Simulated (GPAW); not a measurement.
Wanted: a Python script for a GPAW 26.7.0 run.

```
Task                : single point
Functional          : PBE
Potentials or basis : GPAW PAW data sets (gpaw-data 1.2.1)
Cutoff              : 600 eV
Basis               : pw
k mesh              : 8 × 8 × 8
Occupations         : fermi-dirac, width 0.05 eV
Spin                : no spin polarisation
Maxiter             : 150
```

The structure of ScAl lies in ScAl.cif:

```cif
data_ScAl
_cell_length_a 3.37034897
_cell_length_b 3.37034897
_cell_length_c 3.37034897
_cell_angle_alpha 90.00000000
_cell_angle_beta 90.00000000
_cell_angle_gamma 90.00000000
_space_group_name_H-M_alt 'P1'
_space_group_name_Hall 'P 1'
_space_group_IT_number 1
loop_
_space_group_symop_operation_xyz
'x,y,z'
loop_
_atom_site_label
_atom_site_type_symbol
_atom_site_symmetry_multiplicity
_atom_site_Wyckoff_symbol
_atom_site_fract_x
_atom_site_fract_y
_atom_site_fract_z
_atom_site_occupancy
Sc1 Sc 1 a 0.5000000000 0.5000000000 0.5000000000 1
Al1 Al 1 a 0.0000000000 0.0000000000 0.0000000000 1
```

The cell comes from a database or a generator and needn't be the stable form of this composition.

One way to write it, as run:

run.py

```python
from ase.io import read
from gpaw import PW
from gpaw.dft import DFT

atoms = read('ScAl.cif')

dft = DFT(atoms,
          mode=PW(600),
          xc='PBE',
          kpts={'size': (8, 8, 8), 'gamma': True},
          occupations={'name': 'fermi-dirac', 'width': 0.05},
          nbands=17,
          convergence={'density': 1e-05, 'energy': 1e-05},
          maxiter=150,
          txt='gpaw.txt')
print(f'Energy: {dft.calculate_energy():.6f} eV')
print('Forces (eV/A):')
print(dft.calculate_forces().round(4))
print('Stress (eV/A^3):', dft.calculate_stress().round(6))
dft.write_gpw_file('gs.gpw')
```

Potentials or basis: GPAW PAW data sets (gpaw-data 1.2.1), pw.

The run is started by

```bash
$ OMP_NUM_THREADS=1 python run.py
```

It gave:

```yaml
Pressure: 0.5 GPa
Band_gap_on_the_k_mesh: none (metal or under the smearing width)
```

Run time: 11 s on 1 thread of Arm Neoverse V1 (shared host), peak memory 0.15 GiB.
